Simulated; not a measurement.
# Ta2O5 (Pmmm): relaxation of the atoms with PBE

Aim: the relaxation of the atoms of Ta2O5 with PBE.

Program: an electronic-structure code. These are calculated values, not measurements. Logs are shortened: lines on timing, memory, paths and dates and some standing lists are left out, and cuts for length are marked.

## 1. The cell of the first run

The structure is orthorhombic, space group Pmmm (No. 47). Conventional cell: a = 3.640 Å, b = 3.858 Å, c = 6.217 Å, α = 90.00°, β = 90.00°, γ = 90.00°. Around Ta (site symmetry mmm) lie 6 O at 1.82 to 1.98 Å. Ta (site symmetry mmm) has 6 O at 1.93 to 2.14 Å as nearest neighbours. Around O (site symmetry mmm) lie 2 Ta at 1.93 Å. O (site symmetry mmm) has 2 Ta at 1.82 Å as nearest neighbours. Around O (site symmetry mmm) lie 2 Ta at 1.93 Å. O (site symmetry mm2) is surrounded by 3 Ta at 1.98 to 2.14 Å and 1 O at 2.25 Å.

## 2. Relaxation of the atoms, PBE (strained by -1 %)

Input file input.yaml:

```yaml
crystal:
  lattice:
    - [3.64023, 0.0, 0.0]
    - [0.0, 3.85803, 0.0]
    - [0.0, 0.0, 6.217]
  atoms:
    - { symbol: Ta, position: [0.0, 0.0, 0.0] }
    - { symbol: Ta, position: [0.5, 0.0, 0.5] }
    - { symbol: O, position: [0.0, 0.5, 0.0] }
    - { symbol: O, position: [0.5, 0.0, 0.0] }
    - { symbol: O, position: [0.5, 0.5, 0.5] }
    - { symbol: O, position: [0.0, 0.0, 0.681] }
    - { symbol: O, position: [0.0, 0.0, 0.319] }
hamiltonian:
  xc: pbe
  pseudopotentials: { kind: paw }
kpoints:
  mp_grid: { grid: [5, 5, 4] }
scf:
  occupations: { method: fermi_dirac, width: 0.05 }
output:
  forces: true
  stress: true
  eigenvalues: true
relax:
  f_tol: 0.01
  max_steps: 40
```

Potentials or basis: built-in PAW.

Launch:

```
dft run input.yaml --threads 4 --pin off --max-ram 11264MiB --backend cpu --events-out ev --progress --plain --runs-dir out
```

The log of the run:

```text
Warning: output.stress: scf.convergence.dr2_threshold = 1e-7 eV (the SCF's general default) is looser than the 7e-10 eV advised for a printed stress (1e-10 eV for each atom of the cell: 7). What an SCF threshold leaves in a stress goes as its square root, and in the free energy as the threshold itself, and one threshold admits the most on a small cell: of the crystals measured, under no hybrid functional and no lock of the moments, on runs that ended without the residual-converged pass, on stresses that held no estimate of that error, the worst erred by over 100 MPa in a component at 1e-7 eV an atom and by under 5 at 1e-10. Every solve of this run answers to scf.convergence.dr2_threshold, and the tensor of one is reported: a single SCF on the reported geometry and on this run's grids (its basis.xc_grid and basis.ecutrho_ratio typed), with scf.convergence.dr2_threshold at 7e-10 eV or tighter, prints it and tightens no other solve. Else set scf.convergence.dr2_threshold to 7e-10 eV or tighter. The threshold is an SCF's pass mark: one that does not reach it within its budget of iterations ends unconverged, or closes short of it on a stop that the run arms, and scf.convergence.dr2_threshold's page says what that costs each kind of run
Warning: RAYON_NUM_THREADS=4 ignored (pool sized by the plan → 4); use --threads N
Engine: dft, aarch64-unknown-linux-gnu
Pseudopotentials: kind: paw
Pseudopotential: Ta, paw, valence charge 13, recommended cutoff 420 eV (normal), Ta.paw
Pseudopotential: O, paw, valence charge 6, recommended cutoff 420 eV (normal), O.paw
Functional definition: PBE
  parameter kappa = 0.804
  parameter beta = 0.06672455060314922
  exchange = pbe_x(kappa = kappa, mu = beta*pi^2/3)
  correlation = pbe_c(beta = beta)
Crystal: 7 atoms, lattice volume = 87.312 Å³
Basis set: ecut = 420 eV, 1705 PW (Γ), exchange–correlation on 50×54×90 points (8 copies of the dense FFT grid, shifted against one another)
Bands: 35, of which v1, the nominal top of the filled ones, is band 28 counted from 1 (27 counted from 0)
Symmetry: 8 space group operations
Space group: Pmmm (ITA 47), of the structure as read, at distance tolerance 4.4e-5 Å
k-points: 27 of 100
Non-local potential: Ta, projectors of the file, l = 0: 3, l = 1: 2, l = 2: 2, l = 3: 1
Non-local potential: O, projectors of the file, l = 0: 2, l = 1: 2, l = 2: 1
PAW form: soft (Blöchl's): semilocal exchange-correlation on the pseudo side does not see the compensation charge
PAW one-centre angular grid: Ta, 590 points (default); XC on 64 Gauss nodes
PAW one-centre angular grid: O, 110 points (default); XC on 64 Gauss nodes
Initial density: superposition of atomic densities (neutral atoms: chi_scale 0, normalization atom), corrected by the library's trained network
Initial wavefunctions: pseudopotential atomic-orbital guess
Functional: x = pbe(κ = 0.804, μ = 0.2195149727645171), c = pbe(β = 0.06672455060314922)
SCF iter   1: F=—  HF=-22706.649593 eV  |F-HF|=—  |Δ(HF+E_count)|=         —  Δρ=8.21e-3  dr2=6.73e-2  ethr=1.77e-3  ⟨swp⟩=5.9  Hψ=3945  notcnv=0  defer=2
preconditioner: auto → Resta (q_TF=auto, 2.534 Å⁻¹)  ε∞=6.1  [insulator: Δε(μ)=0.850 eV  Ē_g=11.094 eV  σ=0.050 eV  W_gap=1.00  n_scr=20 (ndim 8)  ℏωp=25.1 eV  f_vac=0.090  D(μ)=0.00/eV (n_scr^D=0)  ε∞_Penn≈6.1]
SCF iter   2: F=—  HF=-22706.637690 eV  |F-HF|=—  |Δ(HF+E_count)|=   1.19e-2  Δρ=4.02e-3  dr2=1.17e-2  ethr=1.20e-4  ⟨swp⟩=2.2  Hψ=1638  notcnv=0  defer=28
SCF iter   3: F=—  HF=-22706.636421 eV  |F-HF|=—  |Δ(HF+E_count)|=   1.27e-3  Δρ=2.00e-3  dr2=4.13e-3  ethr=2.09e-5  ⟨swp⟩=2.2  Hψ=1239  notcnv=0  defer=28
SCF iter   4: F=—  HF=-22706.636073 eV  |F-HF|=—  |Δ(HF+E_count)|=   3.49e-4  Δρ=4.55e-4  dr2=2.08e-4  ethr=7.37e-6  ⟨swp⟩=2.7  Hψ=1588  notcnv=0  defer=28
SCF iter   5: F=—  HF=-22706.636241 eV  |F-HF|=—  |Δ(HF+E_count)|=   1.69e-4  Δρ=3.69e-4  dr2=9.98e-5  ethr=3.72e-7  ⟨swp⟩=2.0  Hψ=1482  notcnv=0  defer=28
SCF iter   6: F=—  HF=-22706.636233 eV  |F-HF|=—  |Δ(HF+E_count)|=   7.85e-6  Δρ=8.37e-5  dr2=5.71e-6  ethr=1.78e-7  ⟨swp⟩=2.0  Hψ=1409  notcnv=0  defer=28
SCF iter   7: F=—  HF=-22706.636238 eV  |F-HF|=—  |Δ(HF+E_count)|=   5.09e-6  Δρ=6.03e-5  dr2=2.64e-6  ethr=4.46e-9  ⟨swp⟩=9.4  Hψ=4127  notcnv=0
SCF iter   8: F=-22706.636238 eV  HF=-22706.636238 eV  |F-HF|=9.48e-8  |Δ(HF+E_count)|=   1.99e-7  Δρ=1.38e-5  dr2=1.51e-7  ethr=4.46e-9  ⟨swp⟩=5.6  Hψ=3432  notcnv=0
SCF 1 converged in 8 iterations: F = -22706.636238 eV  dr2 = 1.51e-7
relax step   1: F+E_penalty+E_count = -22706.63623834 eV  Δ(F+E_penalty+E_count) = +0.000e0 eV  max|allowed force component| = 8.262e-1 eV/Å  Δτ_max = 0.0000 Å  (8 SCF iters, dr2 threshold 2.50e-6 eV, accepted)
Initial density: handed on by an earlier stage of this run
Initial wavefunctions: those handed on with the density
iter 1 solved again at ethr=8.29e-6 eV; its pass at ethr=3.10e-3 eV (dr2=4.64e-3 eV) is discarded
SCF iter   1: F=—  HF=-22706.650950 eV  |F-HF|=—  |Δ(HF+E_count)|=         —  Δρ=1.76e-3  dr2=4.74e-3  ethr=8.29e-6  ⟨swp⟩=2.0  Hψ=2842  notcnv=0  defer=24
preconditioner: auto → Resta (q_TF=auto, 2.534 Å⁻¹)  ε∞=6.2  [insulator: Δε(μ)=0.595 eV  Ē_g=11.012 eV  σ=0.050 eV  W_gap=0.99  n_scr=20 (ndim 8)  ℏωp=25.1 eV  f_vac=0.091  D(μ)=0.02/eV (n_scr^D=0)  ε∞_Penn≈6.2]
SCF iter   2: F=—  HF=-22706.650196 eV  |F-HF|=—  |Δ(HF+E_count)|=   7.54e-4  Δρ=8.54e-4  dr2=1.18e-3  ethr=8.29e-6  ⟨swp⟩=1.9  Hψ=1015  notcnv=0  defer=24
SCF iter   3: F=—  HF=-22706.649922 eV  |F-HF|=—  |Δ(HF+E_count)|=   2.74e-4  Δρ=3.63e-4  dr2=1.50e-4  ethr=2.11e-6  ⟨swp⟩=2.0  Hψ=1274  notcnv=0  defer=24
SCF iter   4: F=—  HF=-22706.649891 eV  |F-HF|=—  |Δ(HF+E_count)|=   3.08e-5  Δρ=1.23e-4  dr2=1.77e-5  ethr=7.62e-8  ⟨swp⟩=7.4  Hψ=4458  notcnv=0
SCF iter   5: F=-22706.649884 eV  HF=-22706.649887 eV  |F-HF|=2.29e-6  |Δ(HF+E_count)|=   4.75e-6  Δρ=6.11e-5  dr2=3.85e-6  ethr=3.17e-8  ⟨swp⟩=5.5  Hψ=3539  notcnv=0
SCF 2 converged in 5 iterations: F = -22706.649884 eV  dr2 = 3.85e-6
relax step   2: F+E_penalty+E_count = -22706.64988426 eV  Δ(F+E_penalty+E_count) = -1.365e-2 eV  max|allowed force component| = 2.240e-1 eV/Å  Δτ_max = 0.0227 Å  (5 SCF iters, dr2 threshold 4.27e-5 eV, accepted)
SCF iter   1: F=—  HF=-22706.650881 eV  |F-HF|=—  |Δ(HF+E_count)|=         —  Δρ=3.93e-4  dr2=2.10e-4  ethr=3.92e-6  ⟨swp⟩=2.0  Hψ=1994  notcnv=0  defer=18
preconditioner: auto → Resta (q_TF=auto, 2.534 Å⁻¹)  ε∞=6.2  [insulator: Δε(μ)=0.660 eV  Ē_g=11.016 eV  σ=0.050 eV  W_gap=1.00  n_scr=20 (ndim 8)  ℏωp=25.1 eV  f_vac=0.091  D(μ)=0.01/eV (n_scr^D=0)  ε∞_Penn≈6.2]
SCF iter   2: F=—  HF=-22706.650989 eV  |F-HF|=—  |Δ(HF+E_count)|=   1.09e-4  Δρ=1.89e-4  dr2=4.85e-5  ethr=3.75e-7  ⟨swp⟩=1.1  Hψ=1163  notcnv=0  defer=18
SCF iter   3: F=—  HF=-22706.650979 eV  |F-HF|=—  |Δ(HF+E_count)|=   1.03e-5  Δρ=7.78e-5  dr2=5.38e-6  ethr=8.66e-8  ⟨swp⟩=2.0  Hψ=1295  notcnv=0  defer=18
SCF iter   4: F=-22706.650978 eV  HF=-22706.650978 eV  |F-HF|=2.18e-7  |Δ(HF+E_count)|=   1.10e-6  Δρ=2.10e-5  dr2=4.07e-7  ethr=5.60e-9  ⟨swp⟩=8.3  Hψ=3771  notcnv=0
SCF 3 converged in 4 iterations: F = -22706.650978 eV  dr2 = 4.07e-7
relax step   3: F+E_penalty+E_count = -22706.65097785 eV  Δ(F+E_penalty+E_count) = -1.094e-3 eV  max|allowed force component| = 1.144e-3 eV/Å  Δτ_max = 0.0049 Å  (4 SCF iters, dr2 threshold 3.14e-6 eV, accepted)
iter 1 solved again at ethr=1.05e-9 eV; its pass at ethr=3.10e-3 eV (dr2=5.86e-7 eV) is discarded
SCF iter   1: F=—  HF=-22706.650831 eV  |F-HF|=—  |Δ(HF+E_count)|=         —  Δρ=3.39e-5  dr2=5.80e-7  ethr=1.05e-9  ⟨swp⟩=2.1  Hψ=3085  notcnv=0
preconditioner: auto → Resta (q_TF=auto, 2.534 Å⁻¹)  ε∞=6.2  [insulator: Δε(μ)=0.645 eV  Ē_g=11.015 eV  σ=0.050 eV  W_gap=1.00  n_scr=20 (ndim 8)  ℏωp=25.1 eV  f_vac=0.091  D(μ)=0.01/eV (n_scr^D=0)  ε∞_Penn≈6.2]
SCF iter   2: F=—  HF=-22706.650978 eV  |F-HF|=—  |Δ(HF+E_count)|=   1.47e-4  Δρ=1.89e-5  dr2=3.11e-7  ethr=1.04e-9  ⟨swp⟩=3.0  Hψ=2215  notcnv=0
SCF iter   3: F=-22706.650978 eV  HF=-22706.650978 eV  |F-HF|=4.55e-8  |Δ(HF+E_count)|=   4.33e-8  Δρ=9.85e-6  dr2=9.69e-8  ethr=1.79e-10  ⟨swp⟩=3.1  Hψ=3578  notcnv=0
SCF 4 converged in 3 iterations: F = -22706.650978 eV  dr2 = 9.69e-8
relax step   4: F+E_penalty+E_count = -22706.65097794 eV  Δ(F+E_penalty+E_count) = -8.924e-8 eV  max|allowed force component| = 1.214e-3 eV/Å  Δτ_max = 0.0000 Å  (3 SCF iters, accepted)
SCF converged after 3 iterations
Free energy (F): -22706.650978 eV
Harris-Foulkes:  -22706.650978 eV  (|F-HF|=4.55e-8)
Internal energy: -22706.650762 eV  (E = F + TS)
E sigma→0 (E₀):  -22706.650870 eV
Entropy (-TS):   -0.000216 eV (-0.031 meV/atom)
Fermi energy:    9.683210 eV
--- Per-component energies (eV) ---
  E_band       = -458.551087
  E_kinetic    = 1608.271514
  E_local      = -3708.760061  (includes V_loc(G=0)·N_el)
  E_nonlocal   = 269.468898
  E_hartree    = 1327.874033
  E_xc         = -804.333365
  E_vxc        = -876.599049  (∫ρ·V_xc dr)
  E_paw        = -17585.668652  (= ΣΔE_a)
  E_vpaw       = -406.693343  (= ΣTr[D̂ρ^β])
  E_aug_tail   = 0.012743  (compensation charges beyond the density's cutoff)
  E_ewald      = -3813.515872
  E_smearing   = -0.000216  (= −TS)
  E_closure    = 0.000000  (closes the sum)
  Σ components = -22706.650978   (vs F -22706.650978, Δ=0.00e0)
--- Forces (eV/Å), atoms counted from 1 ---
  atom   1  Ta     0.00000000     0.00000000     0.00000000
  atom   2  Ta    -0.00000000     0.00000000     0.00000000
  atom   3  O      0.00000000     0.00000000     0.00000000
  atom   4  O      0.00000000    -0.00000000     0.00000000
  atom   5  O      0.00000000     0.00000000     0.00000000
  atom   6  O      0.00000000     0.00000000    -0.00121374
  atom   7  O      0.00000000    -0.00000000     0.00121374
  max |Σ_I F_I| component: 1.42e-29 eV/Å
--- Stress (GPa, compression-positive) ---
       17.673013       0.000000      -0.000000
        0.000000       7.797387       0.000000
       -0.000000       0.000000      18.606559
  P = ⅓ Tr σ = 14.6923 GPa (146.923 kbar)
--- Band table (eV; the first three rows and the last of 27) ---
  k-point 0: bands = ["-60.4484", "-57.8783", "-27.0579", "-26.7815", "-26.6631", "-24.8448", "-24.6895", "-24.3984", "-10.0113", "-9.4672", "-9.2298", "-7.7438", "-7.6150", "2.1699", "3.2461", "5.4882", "5.5769", "5.6573", "6.0520", "6.5770", "6.7031", "7.1319", "7.2910", "7.6575", "7.9341", "8.6073", "8.7052", "8.8412", "10.0506", "10.4455", "10.8499", "11.7884", "11.9736", "13.1861", "14.8105"]
  k-point 1: bands = ["-60.4484", "-57.8783", "-27.0564", "-26.7815", "-26.6630", "-24.8449", "-24.6924", "-24.3984", "-9.8674", "-9.4932", "-9.1747", "-8.0308", "-7.5955", "2.7183", "3.3466", "5.3331", "5.5756", "5.6035", "6.0984", "6.4175", "6.7981", "7.1032", "7.2380", "7.3049", "7.6010", "8.2716", "8.6935", "8.8395", "10.4540", "10.4801", "10.9877", "11.9597", "12.1366", "12.9970", "15.3342"]
  k-point 2: bands = ["-60.4484", "-57.8783", "-27.0550", "-26.7814", "-26.6629", "-24.8451", "-24.6954", "-24.3984", "-9.6507", "-9.5778", "-9.0530", "-8.3782", "-7.5917", "3.4648", "3.4648", "5.1571", "5.5118", "5.7734", "6.1272", "6.1327", "6.3286", "6.9211", "7.0754", "7.1577", "7.5588", "8.1643", "8.6830", "8.8378", "10.4627", "10.9126", "11.1492", "11.9457", "12.5109", "12.7848", "15.6303"]
  k-point 26: bands = ["-60.4459", "-57.8762", "-27.0321", "-26.8820", "-26.7861", "-25.0954", "-24.6712", "-24.5040", "-8.7371", "-8.5260", "-8.0232", "-7.3005", "-6.2325", "2.3411", "2.5020", "2.6071", "3.3832", "3.8632", "4.2579", "4.7997", "4.9638", "5.1213", "5.8724", "6.0624", "6.3293", "7.1112", "8.4661", "9.3323", "10.6764", "12.8499", "13.2018", "13.6578", "15.0388", "15.4823", "16.8055"]
--- Relaxed structure (4 steps of the walk, 4 accepted, 0 SCFs on fresh bases) ---
  F+E_penalty+E_count = -22706.65097794 eV   max|allowed force component| = 1.214e-3 eV/Å
  atoms:
    - { symbol: Ta, position: [0.0, -2.172858686689046e-36, 0.0] }
    - { symbol: Ta, position: [0.5, -2.5628589637870803e-36, 0.5] }
    - { symbol: O, position: [8.266690670933035e-37, 0.49999999999999994, 0.0] }
    - { symbol: O, position: [0.5, 1.671429758991575e-37, 0.0] }
    - { symbol: O, position: [0.5, 0.49999999999999994, 0.5] }
    - { symbol: O, position: [0.0, -2.5650016268638566e-19, 0.6781325744955232] }
    - { symbol: O, position: [0.0, 2.5650016268638566e-19, 0.3218674255044769] }
```

It took 6.9 s on 4 threads of Arm Neoverse V1, shared host; peak memory 0.43 GiB.

Results:

```
Free energy               : -22706.6510 eV
Energy gained by relaxing : 2.1 meV/atom
Ionic steps               : 4
Pressure after relaxing   : 14.7 GPa
Band gap on the k mesh    : 0.64 eV, indirect (least direct gap 0.82 eV)
```

The path:
```
step  energy change (eV)  largest force (eV/Å)
   1              0.0000                0.8262
   2             -0.0136                0.2240
   3             -0.0147                0.0011
   4             -0.0147                0.0012
```

Final structure:
```yaml
crystal:
  lattice:
    - [3.64023, 0.00000, 0.00000]
    - [0.00000, 3.85803, 0.00000]
    - [0.00000, 0.00000, 6.21700]
  atoms:
    - { symbol: Ta, position: [0.00000, 0.00000, 0.00000] }
    - { symbol: Ta, position: [0.50000, 0.00000, 0.50000] }
    - { symbol: O, position: [0.00000, 0.50000, 0.00000] }
    - { symbol: O, position: [0.50000, 0.00000, 0.00000] }
    - { symbol: O, position: [0.50000, 0.50000, 0.50000] }
    - { symbol: O, position: [0.00000, 0.00000, 0.67813] }
    - { symbol: O, position: [0.00000, 0.00000, 0.32187] }
```

Caveat: odd divisions of the mesh miss points on the zone boundary, where band edges often lie, so the gap on the mesh can be too wide; the pressure holds a Pulay correction of +0.7 GPa for the finite cutoff; spin-orbit coupling is left out, which moves the levels of the heavy elements; the thresholds are loose for stress. A k mesh can miss the band edges.
